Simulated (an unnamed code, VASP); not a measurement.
Two plane-wave programs on Al2Cu

```
Al Cu
1.0
     2.84793    0.00000    0.00000
     0.00000    2.84793    0.00000
     0.00000    0.00000    5.82678
Al Cu
2 1
Direct
  0.50000 0.50000 0.27719
  0.50000 0.50000 0.72281
  0.00000 0.00000 0.00000
```

Alike in both runs: functional PBE; k mesh 14 × 14 × 8; occupations gaussian, width 0.1 eV; no spin polarisation.

The unnamed code relaxed the structure, and its values are those at the end. VASP's run is a single point on that final structure, the one shown.

|  | VASP | unnamed code |
| --- | --- | --- |
| version | VASP 6.6.1 | unnamed code |
| potentials or method | VASP PAW PBE potentials, release 64 (Al, Cu) | scalar-relativistic, plane waves, PAW |
| plane-wave cutoff (eV) | 520 | 420 |
| valence electrons in the cell | 17 | 25 |

The unnamed code gave:

* gap on the k mesh at the Fermi level (eV): none
* pressure (GPa): 0.0
* rms of the force components (eV/Å): 0.001

Q: What did VASP give for the same quantities?

A: gap on the k mesh at the Fermi level (eV): none; pressure (GPa): 0.2; rms of the force components (eV/Å): 0.007.

A gap of «none» marks a metal or a gap that the smearing closes. With one functional, cell and mesh, what is left measures potentials, basis and numerics. The two sets of potentials don't hold the same shells in valence.
